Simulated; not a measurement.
Runs of the program on InTe. It takes space group Fm-3m (No. 225, cubic). Conventional cell: a = 6.160 Å, b = 6.160 Å, c = 6.160 Å, α = 90.00°, β = 90.00°, γ = 90.00°. Te (site symmetry m-3m) has 6 In at 3.08 Å as nearest neighbours. In (site symmetry m-3m) is surrounded by 6 Te at 3.08 Å.

| task | level | k mesh | points for each segment of the path | mesh quality | gap on the mesh (eV) | pressure (GPa) | V0 of scaled cells (Å³/atom) | B0 (GPa) |
| --- | --- | --- | --- | --- | --- | --- | --- | --- |
| band structure | HSE06 | 6 × 6 × 6 | 4 | not flagged | none | 1.3 | - | - |
| equation of state | HSE06 | 4 × 4 × 4 | - | coarse | - | - | (b) | 49 |
| equation of state | PBE0 | 4 × 4 × 4 | - | coarse | - | - | 29.65 | 50 |
| single point | PBE0 | 6 × 6 × 6 | - | not flagged | none | (a) | - | - |

Alike in all rows: potentials or basis built-in PAW; no spin polarisation; cell as given; cutoff (eV) 420; smearing fermi-dirac 0.05 eV.

Problem. Fill in the values left out.

Solution. (a) 1.2; (b) 29.72.

Caveats: some runs use coarse meshes; the PAW data sets come from PBE, with cores solved anew for the run's functional, which leaves a small shift of forces and pressure (some runs); the thresholds are loose for stress (some runs); the PAW data sets were made with another functional, which shifts forces and pressure a little (some runs); spin-orbit coupling is left out, which moves the levels of the heavy elements (some runs).

A k mesh can miss the band edges, and the runs leave out spin-orbit coupling on In, Te.

A gap of «none» marks a metal or a gap under the smearing width.

Wall times with 2 atoms in the input: PBE0 single point, 23 s on one NVIDIA H100 GPU, with 2 threads; HSE06 equation of state, 84 s on 2 threads; HSE06 band structure, 87 s on one NVIDIA H100 GPU, with 2 threads; PBE0 equation of state, 2 min on 2 threads. They ran on 2 threads of AMD EPYC 7R13 (Zen 3), plus one NVIDIA H100 GPU for 2 of the runs. This isn't a like-for-like benchmark. The hosts were shared with other jobs. The program was a development build.
